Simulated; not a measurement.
Starting structure of a cell relaxation (symmetry kept):

```
Y Au
1.0
    -1.86141    1.86141    4.51562
     1.86141   -1.86141    4.51562
     1.86141    1.86141   -4.51562
Y Au
1 2
Direct
  0.00000 0.00000 0.00000
  0.66515 0.66515 0.00000
  0.33485 0.33485 0.00000
```

Computed with DFT PBE, scalar-relativistic, plane waves, PAW.

Settings: cutoff 420 eV, Γ-centred mesh 16×16×16 on the computed 3-atom cell, Gaussian smearing of 0.10 eV; no spin polarisation.

Task: What does it relax to?

Result: The volume rises by 0.40 Å³/atom to 21.26 Å³/atom, and the energy falls by 2.4 meV/atom. Final structure:
```cif
data_structure
_symmetry_space_group_name_H-M 'I4/mmm'
_symmetry_Int_Tables_number 139
_cell_length_a 3.7495
_cell_length_b 3.7495
_cell_length_c 9.0754
_cell_angle_alpha 90.000
_cell_angle_beta 90.000
_cell_angle_gamma 90.000
_cell_volume 127.59
loop_
_atom_site_label
_atom_site_type_symbol
_atom_site_symmetry_multiplicity
_atom_site_Wyckoff_symbol
_atom_site_fract_x
_atom_site_fract_y
_atom_site_fract_z
_atom_site_occupancy
Y1 Y 2 a 0.00000 0.00000 0.00000 1
Au1 Au 4 e 0.50000 0.50000 0.16504 1
```

Spin–orbit coupling is left out, which can shift energies with elements as heavy as these.

Run time: a run of the PBE cell relaxation behind this (3 atoms in its input) took 1.7 min of wall time on one thread of Intel Xeon Platinum 8488C (Sapphire Rapids). Command: `dft run input.yaml --threads 1 --pin off --max-ram 2560MiB --backend cpu --events-out ev --progress --plain --runs-dir out`. The host was shared, and the program was a development build.
